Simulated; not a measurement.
# HPbBrO: a single-point run

The task is a single point on HPbBrO that gives the gradients at the nuclei.

Method: DFT, PBE, plane-wave PAW, default files, scalar-relativistic.

## (1) Starting point

The structure is orthorhombic, space group Pnma (No. 62). Conventional cell: a = 7.390 Å, b = 4.088 Å, c = 10.021 Å, α = 90.00°, β = 90.00°, γ = 90.00°. Around H (site symmetry m) lie 1 O at 0.96 Å. Pb (site symmetry m) has 3 O at 2.37 to 2.44 Å and 3 Br at 3.23 to 3.30 Å as nearest neighbours. Around Br (site symmetry m) lie 2 H at 2.81 Å and 3 Pb at 3.23 to 3.30 Å. O (site symmetry m) has 1 H at 0.96 Å as nearest neighbours.

As a file:

```cif
data_structure
_symmetry_space_group_name_H-M 'Pnma'
_symmetry_Int_Tables_number 62
_cell_length_a 7.3905
_cell_length_b 4.0880
_cell_length_c 10.0209
_cell_angle_alpha 90.000
_cell_angle_beta 90.000
_cell_angle_gamma 90.000
_cell_volume 302.76
loop_
_atom_site_label
_atom_site_type_symbol
_atom_site_symmetry_multiplicity
_atom_site_Wyckoff_symbol
_atom_site_fract_x
_atom_site_fract_y
_atom_site_fract_z
_atom_site_occupancy
H1 H 4 c 0.29850 0.25000 0.38630 1
Pb1 Pb 4 c 0.19410 0.25000 0.08320 1
Br1 Br 4 c 0.05360 0.75000 0.32000 1
O1 O 4 c 0.37900 0.25000 0.46170 1
```

## (2) The calculation

The input, input.yaml:

```yaml
crystal:
  lattice:
    - [7.3905, 0.0, 0.0]
    - [0.0, 4.088, 0.0]
    - [0.0, 0.0, 10.0209]
  atoms:
    - { symbol: H, position: [0.2985, 0.25, 0.3863] }
    - { symbol: H, position: [0.2015, 0.75, 0.8863] }
    - { symbol: H, position: [0.7985, 0.25, 0.1137] }
    - { symbol: H, position: [0.7015, 0.75, 0.6137] }
    - { symbol: Pb, position: [0.1941, 0.25, 0.0832] }
    - { symbol: Pb, position: [0.3059, 0.75, 0.5832] }
    - { symbol: Pb, position: [0.6941, 0.25, 0.4168] }
    - { symbol: Pb, position: [0.8059, 0.75, 0.9168] }
    - { symbol: Br, position: [0.0536, 0.75, 0.32] }
    - { symbol: Br, position: [0.4464, 0.25, 0.82] }
    - { symbol: Br, position: [0.5536, 0.75, 0.18] }
    - { symbol: Br, position: [0.9464, 0.25, 0.68] }
    - { symbol: O, position: [0.379, 0.25, 0.4617] }
    - { symbol: O, position: [0.121, 0.75, 0.9617] }
    - { symbol: O, position: [0.879, 0.25, 0.0383] }
    - { symbol: O, position: [0.621, 0.75, 0.5383] }
kpoints:
  mp_grid: { grid: [1, 1, 1] }
scf:
  occupations: { method: fermi_dirac, width: 0.02 }
  max_iter: 80
hamiltonian:
  xc: pbe
  pseudopotentials: { kind: paw }
output:
  forces: true
  stress: true
  populations: true
  efg:
    quadrupole_moments_barn: { H: 0.00285783, Br: 0.2579, O: -0.02558 }
    contact_densities: true
```

Run with:

```sh
> dft run input.yaml --threads 1 --pin off --max-ram 3072MiB --backend cpu --events-out ev --progress --plain --runs-dir out
```

What happens when this is run?

The program finished normally, with warnings (gradients without spin orbit). Convergence says nothing about whether the input makes sense.

Look at the input: kpoints.mp_grid.grid is [1, 1, 1]. The zone is sampled at a single point, which suits only large cells or molecules.

To check: set kpoints.mp_grid.grid to [3, 6, 3].

Of two timed runs behind this (inputs of 16 atoms), the shorter took 3.6 s of wall time and the longer 16 s, on one thread of Intel Xeon Platinum 8559C (Emerald Rapids). The hosts were shared with other jobs. The program was a development build.
